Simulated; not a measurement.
The system is SbAs.

```
Sb As
1.0
     2.03271    1.17359    3.71659
    -2.03271    1.17359    3.71659
     0.00000   -2.34718    3.71659
Sb As
1 1
Direct
  0.77090 0.77090 0.77090
  0.22910 0.22910 0.22910
```

The cell is a database's computed one.

Base run:

- Program: an electronic-structure code
- Functional: PBEsol
- Potentials or basis: all-electron LAPW, scalar-relativistic
- Cutoff: 251 eV (chosen from the basis error)
- Basis error allowed: 0.001 eV/atom
- k mesh: 8 × 8 × 8
- Occupations: fermi-dirac, width 0.05 eV
- Spin: no spin polarisation

Its results: pressure -1.7 GPa; largest force 0.099 eV/Å.

Q: The run is repeated on the same cell with these changes: functional from PBEsol to r2SCAN. What comes out?

A: Pressure -0.2 GPa; largest force 0.067 eV/Å.

Run times: of two timed runs behind this (inputs of 2 atoms), the shorter needed 26 s of wall time and the longer 52 s, on one thread of Arm Neoverse V1 or Arm Neoverse V2. The hosts were shared with other jobs. The program was a development build.
